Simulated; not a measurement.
**SrMg3 under changes of volume**

One of the cells (29.876 Å³/atom); the others are scaled copies at fixed shape and fractional positions:

```
CELL_PARAMETERS angstrom
3.48191 0.00000 0.00000
0.00000 5.44484 0.00000
0.00000 0.00000 6.30342
ATOMIC_POSITIONS crystal
Sr 0.50000 0.00000 0.16174
Mg 0.50000 0.50000 0.80855
Mg 0.00000 0.50000 0.37338
Mg 0.00000 0.00000 0.65633
```

The cell comes from a database or a generator and needn't be the stable form of this composition.

| Property | Result |
| --- | --- |
| Program | unnamed code |
| Functional | PBE |
| Potentials or basis | built-in PAW |
| Cutoff | 420 eV (not typed: the program's choice for these potentials) |
| k mesh | 8 × 5 × 4 |
| Occupations | fermi-dirac, width 0.05 eV |
| Spin | no spin polarisation |

```csv
volume (Å³/atom),energy over the lowest point (meV/atom),pressure (GPa),largest force (eV/Å)
28.083,9.94,1.8,0.100
28.681,4.51,1.1,0.102
29.278,1.26,0.6,0.108
29.876,0.00,0.1,0.114
30.473,?,?,?
31.071,2.70,-0.8,0.124
31.668,6.33,-1.1,0.129
```

Q: What does the run at 30.473 Å³/atom give?

A: Energy over the lowest point 0.53 meV/atom; pressure -0.4 GPa; largest force 0.119 eV/Å.

Worked out: A Birch-Murnaghan fit of order 3 (a polynomial in V^(-2/3)) to the other rows has its minimum at 29.99 Å³/atom with B0 = V·E''(V) = 24 GPa and B' = 3.9 at fixed shape and positions, which overstates the stiffness. It gives 0.53 meV/atom at 30.473 Å³/atom, against the run's 0.53, and -dE/dV = -0.4 GPa, against -0.4.

Energies are extrapolated to zero smearing.

Time and hardware: 7 timed runs behind this (PBE single point; inputs of 4 atoms) needed 4.7 to 7.8 s of wall time each (median 5.1 s), on 2 threads of Arm Neoverse V1. Launch command: `dft run input.yaml --threads 2 --pin off --max-ram 5120MiB --backend cpu --events-out ev --progress --plain --runs-dir out`. The hosts were shared, so the times are rough. The program was a development build.
